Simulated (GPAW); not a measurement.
# Ca2AsI (R-3m) in GPAW: single point with PBE

Aim: the single point of Ca2AsI with PBE.

Everything below comes from runs of GPAW 26.7.0. Logs are shortened: lines on timing, memory, paths and dates and some standing lists are left out, and cuts for length are marked. The log counts tension as positive stress, the text compression.

## Step 1: Starting point

It takes space group R-3m (No. 166, trigonal). Conventional cell: a = 4.397 Å, b = 4.397 Å, c = 22.290 Å, α = 90.00°, β = 90.00°, γ = 120.00°. I (site symmetry -3m) has 6 Ca at 3.41 Å as nearest neighbours. Around As (site symmetry -3m) lie 6 Ca at 2.92 Å. Around Ca (site symmetry 3m) lie 3 As at 2.92 Å.

## Step 2: Single point, PBE

Input file run.py:

```python
from ase.dft.bandgap import bandgap
from ase.io import read, write
from ase.units import Bohr, GPa
from gpaw import GPAW, PW
from gpaw.elf import elf_from_dft_calculation

atoms = read('POSCAR')

calc = GPAW(mode=PW(600),
            xc='PBE',
            kpts={'size': (7, 7, 7), 'gamma': True},
            occupations={'name': 'methfessel-paxton', 'order': 0, 'width': 0.02},
            nbands=28,
            convergence={'density': 1e-05, 'energy': 1e-05},
            maxiter=150,
            txt='gpaw.txt')
atoms.calc = calc
energy = atoms.get_potential_energy()
forces = atoms.get_forces()
stress = atoms.get_stress()
calc.write('gs.gpw')
write('result.traj', atoms)
print(f'Energy: {energy:.6f} eV')
print('Forces (eV/A):')
print(forces.round(4))
print('Stress (GPa):', (stress / GPa).round(3))
print('Fermi level:', round(calc.get_fermi_level(), 4), 'eV')
print(f'Gap: {bandgap(calc)[0]:.4f} eV, direct: {bandgap(calc, direct=True)[0]:.4f} eV')

# fields on the real-space grid
write('density.cube', atoms, data=calc.get_pseudo_density() * Bohr**3)
write('potential.cube', atoms, data=calc.get_electrostatic_potential())
write('elf.cube', atoms, data=elf_from_dft_calculation(calc).data)
```

Input file POSCAR:

```
Ca2AsI
1.0
    2.1985000000      1.2693045668      7.4300000000
   -2.1985000000      1.2693045668      7.4300000000
    0.0000000000     -2.5386091336      7.4300000000
I As Ca
1 1 2
Direct
    0.0000000000      0.0000000000      0.0000000000
    0.5000000000      0.5000000000      0.5000000000
    0.7687000000      0.7687000000      0.7687000000
    0.2313000000      0.2313000000      0.2313000000
```

Potentials or basis: GPAW PAW data sets (gpaw-data 1.2.1), pw.

Launch:

```bash
OMP_NUM_THREADS=1 python run.py
```

gpaw.txt:

```text
__  _  _
 | _ |_)|_||  |
 |__||  | ||/\| - 26.7.0

Input parameters:
  mode=PW(ecut=600.0),
  convergence={'density': 1e-05, 'energy': 1e-05},
  kpts=MonkhorstPack(size=(7, 7, 7), gamma=True),
  maxiter=150,
  nbands=28,
  occupations=Occupations(name='methfessel-paxton', order=0, width=0.02),
  xc=XC(name='PBE')

Diagonalizing LCAO Hamiltonian
Converting LCAO to pw mode

       Ca

       As

       Ca

       I

Atoms  # Å, Bohr magnetons
|   | symbol |         x |        y |         z |    initial magnetic moments |
|---|--------|-----------|----------|-----------|-----------------------------|
| 0 |      I |  0.000000 | 0.000000 |  0.000000 | ( 0.0000,  0.0000,  0.0000) |
| 1 |     As |  0.000000 | 0.000000 | 11.145000 | ( 0.0000,  0.0000,  0.0000) |
| 2 |     Ca |  0.000000 | 0.000000 | 17.134323 | ( 0.0000,  0.0000,  0.0000) |
| 3 |     Ca | -0.000000 | 0.000000 |  5.155677 | ( 0.0000,  0.0000,  0.0000) |

Unit cell  # Å
| periodic |         x |         y |        z |  lengths |    angles |
|----------|-----------|-----------|----------|----------|-----------|
|      yes |  2.198500 |  1.269305 | 7.430000 | 7.851716 | 32.520708 |
|      yes | -2.198500 |  1.269305 | 7.430000 | 7.851716 | 32.520708 |
|      yes |  0.000000 | -2.538609 | 7.430000 | 7.851716 | 32.520708 |

Number of symmetries: 12
Symmetry operations  # r_c * U_cc + t_c -> r_c
|    | kind |            matrix            |
|----|------|------------------------------|
|  0 |  E   |  1, 0, 0,  0, 1, 0,  0, 0, 1 |
|  1 |  σ   |  1, 0, 0,  0, 0, 1,  0, 1, 0 |
|  2 |  σ   |  0, 1, 0,  1, 0, 0,  0, 0, 1 |
|  3 |  C3  |  0, 1, 0,  0, 0, 1,  1, 0, 0 |
|  4 |  C3  |  0, 0, 1,  1, 0, 0,  0, 1, 0 |
|  5 |  σ   |  0, 0, 1,  0, 1, 0,  1, 0, 0 |
|  6 |  C2  |  0, 0,-1,  0,-1, 0, -1, 0, 0 |
|  7 |  S6  |  0, 0,-1, -1, 0, 0,  0,-1, 0 |
|  8 |  S6  |  0,-1, 0,  0, 0,-1, -1, 0, 0 |
|  9 |  C2  |  0,-1, 0, -1, 0, 0,  0, 0,-1 |
| 10 |  C2  | -1, 0, 0,  0, 0,-1,  0,-1, 0 |
| 11 |  i   | -1, 0, 0,  0,-1, 0,  0, 0,-1 |

BZ-sampling:
  Number of BZ points: 343
  Number of IBZ points: 44

  Monkhorst-Pack size: [7, 7, 7]
  Monkhorst-Pack shift: [0, 0, 0]

K-points  # in reciprocal-cell coordinates
|     |                                coordinates |     weight |
|-----|--------------------------------------------|------------|
|   0 | (  0.00000000,   0.00000000,   0.00000000) | 0.00291545 |
|   1 | (  0.14285714,   0.00000000,  -0.14285714) | 0.01749271 |
|   2 | (  0.14285714,   0.00000000,   0.00000000) | 0.01749271 |
|   3 | (  0.14285714,   0.14285714,  -0.14285714) | 0.01749271 |
|   4 | (  0.14285714,   0.14285714,   0.00000000) | 0.01749271 |
|   5 | (  0.14285714,   0.14285714,   0.14285714) | 0.00583090 |
|   6 | (  0.28571429,  -0.14285714,  -0.14285714) | 0.01749271 |
|   7 | (  0.28571429,   0.00000000,  -0.28571429) | 0.01749271 |
|   8 | (  0.28571429,   0.00000000,  -0.14285714) | 0.03498542 |
|   9 | (  0.28571429,   0.00000000,   0.00000000) | 0.01749271 |
| ... |                                            |            |
|  43 | (  0.42857143,   0.42857143,   0.42857143) | 0.00583090 |

Plane wave coefficients: 4170
Cutoff: 600.0 eV

Spin-components: 1 (collinear spins)
Bands:           28
Projectors:      20
Spin-degeneracy: 2
Datatype:        complex128

Parallelization:
  kpt:    1
  domain: 1
  band:   1

Density:
  Valence electrons: 32.0
  Components: 1
  Grid points: [45 45 45]
  Charge: 0.0  # |e|

Potential:
  Grid points: [45 45 45]

species:
  I:
    name:    Iodine
    Z:       53.0
    valence: 7
    core:    46
    charge:  0.0  # [|e|]
    compensation charges:
      type: gauss
      rc: 0.37  # [Å]
      lmax: 2
    cutoffs:
      filter: 2.06  # [Å]
      core: 2.90  # [Å]
    projectors
    | kind |    occ | energy [eV] | rcut [Å] |
    |------|--------|-------------|----------|
    |   5s |  2.000 |     -17.382 |    1.164 |
    |   5p |  5.000 |      -7.088 |    1.164 |
    |    s |        |       9.829 |    1.164 |
    |    p |        |      20.123 |    1.164 |
    |    d |        |       0.000 |    1.164 |

    Using partial waves for I as LCAO basis

  As:
    name:    Arsenic
    Z:       33.0
    valence: 5
    core:    28
    charge:  0.0  # [|e|]
    compensation charges:
      type: gauss
      rc: 0.33  # [Å]
      lmax: 2
    cutoffs:
      filter: 1.87  # [Å]
      core: 2.96  # [Å]
    projectors
    | kind |    occ | energy [eV] | rcut [Å] |
    |------|--------|-------------|----------|
    |   4s |  2.000 |     -14.487 |    1.058 |
    |   4p |  3.000 |      -5.196 |    1.058 |
    |    s |        |      12.725 |    1.058 |
    |    p |        |      22.016 |    1.058 |
    |    d |        |       0.000 |    1.058 |

    Using partial waves for As as LCAO basis

  Ca:
    name:    Calcium
    Z:       20.0
    valence: 10
    core:    10
    charge:  0.0  # [|e|]
    compensation charges:
      type: gauss
      rc: 0.37  # [Å]
      lmax: 2
    cutoffs:
      filter: 2.10  # [Å]
      core: 1.17  # [Å]
    projectors
    | kind |    occ | energy [eV] | rcut [Å] |
    |------|--------|-------------|----------|
    |   3s |  2.000 |     -47.086 |    1.175 |
    |   4s |  2.000 |      -3.766 |    1.175 |
    |   3p |  6.000 |     -28.008 |    1.154 |
    |    p |        |      -0.797 |    1.154 |
    |    d |        |       0.000 |    0.937 |

    Using partial waves for Ca as LCAO basis

Reference energy: -292065.507731  # eV

eigensolver:
  PPCG
  Converge bands: occupied
  niter=2

density mixing:
  MSR1-Mixer
  Pratt-step length: 0.05
  Maximum mixing coefficient: 0.75
  Old densities: 10
  SVD Regularization: 0.005
  Good broyden scale: 1.0
  Trust region scale: 1.0
  Backstep threshold: 4.0
  History deletion threshold: 6.0
  Fourier metric: weight=20.0, sigma=0.015

occupation numbers:
  Methfessel-Paxton:
    width: 0.0200  # eV
    order: 0

poisson solver:
  ecut: 4800.0  # eV

xc functional:
  name: PBE with 2 nearest neighbor stencil

convergence criteria:
- Maximum integral of absolute [dens]ity change: 1e-05 electrons / valence electron
- Maximum [total energy] change in last 3 cyles: 1e-05 eV / valence electron
- Maximum integral of absolute [eigenst]ate change: 4e-08 eV^2 / valence electron
maximum number of iterations: 150

SCF iterations
|iter     | |      energy | eigst |  dens |
|---------|-|-------------|-------|-------|
|iter:   1| |  -16.692307 | +0.13 |       |
|iter:   2| |  -16.605019 | -1.36 | -1.15 |
|iter:   3| |  -15.886063 | -1.64 | -1.20 |
|iter:   4| |  -15.866230 | -3.03 | -1.53 |
|iter:   5| |  -15.871343 | -3.40 | -1.79 |
|iter:   6| |  -15.872588 | -4.61 | -2.32 |
|iter:   7| |  -15.872601 | -5.79 | -3.10 |
|iter:   8| |  -15.872603c| -7.03 | -3.78 |
|iter:   9| |  -15.872604c| -8.16c| -4.27 |
|iter:  10| |  -15.872604c| -8.20c| -4.93 |
|iter:  11| |  -15.872604c| -9.05c| -5.58c|

Converged in 11 steps
Energy contributions relative to reference atoms: (reference = -292065.507731)

Energy contributions:
  Kinetic:          21.654367
  Coulomb:         -16.122339
  Zero:             -1.088394
  External:          0.000000
  Xc:              -20.316238
  Entropy:          -0.000000
  Spinorbit:         0.000000
  ----------------------------
  Free energy:     -15.872604
  Extrapolated:    -15.872604

dipole moment: (-0.000000, 0.000000, -109.078364)  # |e|*Ang

Fermi level: 4.894
Eigenvalues  # (at kpt = [0.000, 0.000, 0.000])
| band index |      eig [eV] | occ [0-2] |
|------------|---------------|-----------|
|          0 |       -36.115 |     2.000 |
|        ... |               |           |
|          8 |        -8.975 |     2.000 |
|          9 |        -4.583 |     2.000 |
|         10 |         0.161 |     2.000 |
|         11 |         1.894 |     2.000 |
|         12 |         1.894 |     2.000 |
|         13 |         3.843 |     2.000 |
|         14 |         4.355 |     2.000 |
|         15 |         4.355 |     2.000 |
|         16 |         6.535 |     0.000 |
|         17 |         7.335 |     0.000 |
|         18 |         7.335 |     0.000 |
|         19 |         7.487 |     0.000 |
|         20 |         7.986 |     0.000 |
|         21 |         7.986 |     0.000 |
|         22 |         8.207 |     0.000 |
|         23 |         8.854 |     0.000 |
|        ... |               |           |
|         27 |        10.948 |     0.000 |

Gap: 1.594 eV
Transition (v -> c):
  (s=0, k=0, n=15, [0.00, 0.00, 0.00]) -> (s=0, k=39, n=16, [0.43, 0.43, -0.14])
Direct/indirect transitions are different
Direct gap: 1.888 eV
Transition at: (s=0, k=39, n=15, [0.43, 0.43, -0.14])

Forces  # eV/Ang
|       x |        y |        z |
|---------|----------|----------|
| 0.00000 |  0.00000 | -0.00000 |  # I    0
| 0.00000 |  0.00000 |  0.00000 |  # As   1
| 0.00000 | -0.00000 | -0.00680 |  # Ca   2
| 0.00000 |  0.00000 |  0.00680 |  # Ca   3

Stress tensor  # eV/Ang^3
|         x |         y |         z |
|-----------|-----------|-----------|
| -0.002338 |  0.000000 |  0.000000 |
|  0.000000 | -0.002338 |  0.000000 |
|  0.000000 |  0.000000 | -0.004071 |

# Writing to gs.gpw (mode='')
```

Run time: 4.2 min. Hardware: 1 thread of Arm Neoverse V1, shared host; peak memory 0.37 GiB.

What came out:

```
Free energy            : -15.8726 eV
Pressure               : 0.5 GPa
Largest force          : 0.007 eV/Å
Band gap on the k mesh : 1.59 eV, indirect (least direct gap 1.89 eV)
```

Forces on the atoms (eV/Å):
```
I    0.000  0.000  0.000
As   0.000  0.000  0.000
Ca   0.000  0.000 -0.007
Ca   0.000  0.000  0.007
```

Levels at points of the mesh, in eV from the valence-band top:
| k point | band 12 | band 13 | band 14 | band 15 | band 16 | band 17 | band 18 | band 19 | band 20 | band 21 |
| --- | --- | --- | --- | --- | --- | --- | --- | --- | --- | --- |
| (0.00, 0.00, 0.00) | -2.46 | -2.46 | -0.51 | 0.00 | 0.00 | 2.18 | 2.98 | 2.98 | 3.13 | 3.63 |

Caveat: spin-orbit coupling is left out, which moves the levels of the heavy elements; an odd mesh through Γ misses points on the zone boundary, where band edges often lie; the program warned that so skewed a cell can give wrong results.
